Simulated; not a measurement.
# How far is PAW off for YB2?

```
Y B
1.0
     3.30420    0.00000    0.00000
    -1.65210    2.86152    0.00000
     0.00000    0.00000    3.84650
Y B
1 2
Cartesian
  0.0000 0.0000 0.0000
  0.0000 1.9077 1.9232
  1.6521 0.9538 1.9232
```

Atom numbers follow the list: Y1, B2, B3.

The cell comes from COD entry 1510853, which wasn't checked; take it as a given geometry.

Spin polarisation is left out, and whether a magnetic state lies lower isn't shown here.

Levels of theory: DFT, PBEsol, PAW with the program's default frozen-core files, scalar-relativistic; DFT, PBEsol, all-electron LAPW, scalar-relativistic.

For PAW: a Γ-centred 11×11×9 k mesh, Fermi–Dirac smearing of 0.03 eV, cutoff 420 eV, no spin polarisation; the PAW files were made with PBE, and the program remakes their frozen cores for this functional. LAPW targets a basis error of 1 meV/atom. The runs share mesh, smearing and spin set-up. Plane-wave (PAW) pressures include the program's estimate of the Pulay term.

Stress and pressure are positive in compression.

Levels count from the Fermi level.

PAW results:

```csv
quantity,PAW
pressure (GPa),-4.03
stress xx (GPa),-4.26
stress zz (GPa),-3.57
highest filled level at A (eV),-5.018
lowest empty level at A (eV),0.353
highest filled level at Γ (eV),-0.653
lowest empty level at Γ (eV),5.229
highest filled level at M (eV),-0.572
lowest empty level at M (eV),2.966
```

(1) What does LAPW (all electrons) give for the same quantities?

Results:

(1) 
```
                      quantity    LAPW
                pressure (GPa)   -4.05
               stress xx (GPa)   -4.29
               stress zz (GPa)   -3.56
highest filled level at A (eV)  -5.018
  lowest empty level at A (eV)   0.353
highest filled level at Γ (eV)  -0.653
  lowest empty level at Γ (eV)   5.233
highest filled level at M (eV)  -0.572
  lowest empty level at M (eV)   2.966
```

Of two timed runs behind this (inputs of 3 atoms), the shorter took 19 s of wall time and the longer 26 s, on one thread of Arm Neoverse V1. Launch command: `dft run input.yaml --threads 1 --pin off --max-ram 4096MiB --backend cpu --events-out ev --progress --plain --runs-dir out`. The hosts were shared, so the times are rough. The program was a development build.
